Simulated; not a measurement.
## CdTe: moving Cd off its site

CdTe, F-43m, a = 6.489 Å. The program: PBEsol, PAW, 420 eV, Γ-centred 4×4×4 mesh on 8 atoms, Gaussian smearing 0.05 eV; no spin polarisation.

```
Cd Te
1.0
     6.48934    0.00000    0.00000
     0.00000   -6.48934    0.00000
     0.00000    0.00000   -6.48934
Cd Te
4 4
Cartesian
  0.0000 0.0000 0.0000
  3.2447 -3.2447 0.0000
  3.2447 0.0000 -3.2447
  0.0000 -3.2447 -3.2447
  4.8670 -4.8670 -4.8670
  1.6223 -1.6223 -4.8670
  1.6223 -4.8670 -1.6223
  4.8670 -1.6223 -1.6223
```

Atom 1 (Cd) moves by x along the unit vector (-0.707, 0.707, 0.000), with its periodic images; all else is held. y is the free energy of the cell over the start, F the force along the path summed over the moved atoms. Symmetry makes y even in x.

| x (Å) | y (meV) | F (eV/Å) |
| --- | --- | --- |
| -0.2000 | ? | ? |
| -0.0667 | 10.5 | 0.31 |
| 0.0000 | 0.0 | 0.00 |
| 0.0333 | 2.6 | -0.16 |
| 0.1000 | 23.6 | -0.48 |
| 0.1333 | 42.2 | -0.64 |
| 0.1667 | 66.4 | -0.81 |

Fit y = c2 x² + c4 x⁴ to the energies of the other rows, give the force constant, and predict energy and force of the missing row.

Least squares on the rows shown. y = 2347 x² + 1515 x⁴. The force constant is 2 c2 = 4.69 eV/Å² (for all images moving together, not for a lone atom). The force −dy/dx at the missing row is 0.99 eV/Å (computed 0.99). At x = -0.2000 the fit asked for gives 96.3 meV. The run gave 96.3 meV, the same to the digits shown.

Cost: 7 runs of about 1.4 core-minutes in all, on AMD EPYC 9R45 (Zen 5) (shared hosts).